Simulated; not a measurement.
Clean, relaxed (100) surface of SnS, space group Fm-3m (No. 225) (top face towards +c; atoms held fixed, by place in the list: 1, 2):

```xyz
6
Lattice="4.0584 0.0000 0.0000 0.0000 4.0584 0.0000 0.0000 0.0000 22.7394" Properties=species:S:1:pos:R:3 pbc="T T T"
Sn    0.0000    0.0000    8.5000
S     2.0292    2.0292    8.5000
Sn    2.0292    2.0292   11.2616
S     0.0000    0.0000   11.2720
Sn    0.0000    0.0000   14.0429
S     2.0292    2.0292   14.0023
```

Theory: DFT PBEsol, scalar-relativistic, plane waves, PAW. Cutoff 420 eV; k points 7×7×1 on the computed 6-atom cell (Γ-centred); Gaussian smearing, width 0.05 eV; no spin polarisation. A dipole correction removes the field between periodic images along c.

With the adsorbate the run is spin-polarised, so any moments that the slab's own atoms take up count into E_ads.

Al (atom) is adsorbed on the top face, one adsorbate per 16.5 Å², and relaxed from 3 starting sites (fractions of a and b). E_ads counts from the clean slab and the free adsorbate (spin-polarised where it has unpaired electrons); negative means bound. Heights count from the highest slab atom after relaxation. Δp counts per cell along +c. Bonded neighbours lie within 1.25 times the sum of covalent radii (1.35 for H) and, on that scale, within 12 % of the closest. With the adsorbate the cell is lengthened along c to keep the vacuum.

```json
{"start": "top (Sn) at (0.00, 0.00)", "ends at": "(0.00, 0.00), 1 bonded neighbour (Sn)", "E_ads (eV)": "-1.70", "height (Å)": "2.74", "shortest contact": "Al–Sn 2.81 Å", "Δp (e·Å)": "+0.009"}
{"start": "hollow (Sn-Sn) at (0.00, 0.50)", "ends at": "(0.00, 0.50), 4 bonded neighbours (S and Sn), largest slab move 0.6 Å", "E_ads (eV)": "-2.47", "height (Å)": "1.82", "shortest contact": "Al–S 2.73 Å", "Δp (e·Å)": "-0.022"}
{"start": "bridge (S-Sn) at (0.75, 0.25)", "ends at": "(0.49, 0.51), 1 bonded neighbour (S), largest slab move 0.7 Å", "E_ads (eV)": "-2.54", "height (Å)": "1.76", "shortest contact": "Al–S 2.37 Å", "Δp (e·Å)": "-0.044"}
```

Among the sites tried, the lowest end comes from the bridge (S-Sn) at (0.75, 0.25) start; other sites may lie lower.

Each end is the local minimum or symmetric point that its start leads to. The slab is only 5.7 Å thick, so the energies aren't converged with thickness.

The reference crystal is the rock-salt form of SnS, which isn't its usual structure.

Wall time of the runs, where recorded: PBEsol cell relaxation (2 atoms), 6 s on one thread; PBEsol relaxation (4 runs, 6 to 7 atoms), 32 s to 3 min each on 2 threads; PBEsol single point, 11 min on one thread. They ran on AMD EPYC 9R45 (Zen 5) or Arm Neoverse V2 (where recorded). This isn't a like-for-like benchmark. Some hosts were shared, and the program was a development build.
